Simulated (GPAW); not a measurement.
Runs of GPAW 26.7.0 on CdSe (Cadmoselite). The structure is hexagonal, space group P6_3mc (No. 186). The conventional cell has a = 4.300 Å, b = 4.300 Å, c = 7.020 Å, α = 90.00°, β = 90.00°, γ = 120.00°. Around Cd (site symmetry 3m) lie 4 Se at 2.61 to 2.70 Å. Se (site symmetry 3m) has 4 Cd at 2.61 to 2.70 Å as nearest neighbours. 

```tsv
task	level	potentials or basis	spin	cell	k mesh	cutoff (eV)	maxiter	band path	band points	spin axis theta (degrees)	spin axis phi (degrees)	other keys	mesh quality	gap on the mesh (eV)	pressure (GPa)	largest force (eV/Å)
band structure	M06-L	GPAW PAW data sets (gpaw-data 1.2.1), pw	SOC, no magnetisation	as given	5 × 5 × 3	600	150	GMKGALHA,LM,KH	100	0	0	-	not flagged	1.01	3.3	(a)
band structure	PBE	PAW data sets generated in the run's folder for this functional, pw	off	as given	5 × 5 × 3	600	150	GMKGALHA,LM,KH	100	-	-	-	not flagged	0.69	2.8	0.28
phonons	PW91+D4	PAW data sets generated in the run's folder for this functional, pw	off	relaxed	7 × 7 × 4	510	150	-	-	-	-	-	not flagged	0.58	0.0	-
single point	PBE	GPAW PAW data sets (gpaw-data 1.2.1), pw	off	as given	5 × 5 × 3	1200	80	-	-	-	-	several, not listed	not flagged	0.69	2.8	0.28
band structure	revPBE	the program's PAW data sets (release 1.2.1) made for this functional, pw	SOC, no magnetisation	as given	5 × 5 × 3	600	150	GMKGALHA,LM,KH	100	90	45	-	not flagged	(b)	4.3	0.29
relaxation of cell and atoms	PBEsol+D4	PAW data sets generated in the run's folder for this functional, pw	off	relaxed	5 × 5 × 3	600	150	-	-	-	-	-	not flagged	0.59	0.0	-
single point	PBE	GPAW PAW data sets (gpaw-data 1.2.1), pw	off	as given	4 × 4 × 2	600	60	-	-	-	-	several, not listed	coarse	0.69	2.9	0.30
```

Alike in all rows: smearing fermi-dirac 0.05 eV.

Q: Estimate the missing entries.

A: (a) 0.25; (b) 0.70.

Caveats: some runs use coarse meshes; spin-orbit coupling was added after a scalar SCF, so levels and gaps hold it while energy, forces, pressure and moments don't (some runs); this program's spin-orbit splittings come out too wide for heavy elements (some runs); the PAW data sets were made with another functional, which shifts forces and pressure a little (some runs); the cutoff is short for stress and forces, so pressures can be off by a GPa or more (some runs); the LO-TO splitting is left out (some runs); the real-space grid changes only in steps as the cell moves (some runs).

A k mesh can miss the band edges, and rows without SOC leave out spin-orbit coupling on Cd, Se.

Wall times: PBE single point (2 runs, 4 atoms), 14 s to 2.1 min each; PBEsol+D4 cell relaxation (4 atoms), 2.3 min; revPBE band structure (4 atoms), 5.7 min; PBE band structure (4 atoms), 5.7 min; M06-L band structure (4 atoms), 12 min; PW91+D4 phonon run, 21 min. They ran on one thread of various Arm Neoverse processors. This isn't a like-for-like benchmark. The hosts were shared with other jobs, which can slow a run.
